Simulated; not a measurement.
The system is BaAs2Ru2.

```
CELL_PARAMETERS angstrom
-2.08560 2.08560 6.21246
2.08560 -2.08560 6.21246
2.08560 2.08560 -6.21246
ATOMIC_POSITIONS crystal
Ba 0.00000 0.00000 0.00000
Ru 0.25000 0.75000 0.50000
Ru 0.75000 0.25000 0.50000
As 0.34863 0.34863 0.00000
As 0.65137 0.65137 0.00000
```

The cell is a database's computed one.

Base run:

```yaml
Program: an electronic-structure code
Functional: BLYP
Potentials_or_basis: built-in PAW
Cutoff: 420 eV
Density_cutoff: 1680 eV
k_mesh: 9 × 9 × 9
Occupations: fermi-dirac, width 0.05 eV
Spin: no spin polarisation
```

Its results: band gap on the k mesh none (metal or under the smearing width); pressure 7.6 GPa.

The run is repeated on the same cell with these changes: functional from BLYP to r2SCAN; cutoff from 420 eV to 500 eV; density cutoff from 1680 eV to 2000 eV. What comes out?

Band gap on the k mesh none (metal or under the smearing width); pressure -0.5 GPa.

Caveats: the PAW data sets come from PBE, with cores solved anew for the run's functional, which leaves a small shift of forces and pressure; the potentials were made for another functional, which shifts forces and pressure (some runs).

Not every run made on this cell is shown here.

Wall times with 5 atoms in the input: BLYP band structure, 6.4 s; r2SCAN band structure, 12 s. They ran on 2 threads of AMD EPYC 9R45 (Zen 5). The times give a sense of scale, and aren't a controlled comparison. The hosts were shared, so the times are rough. The program was a development build.
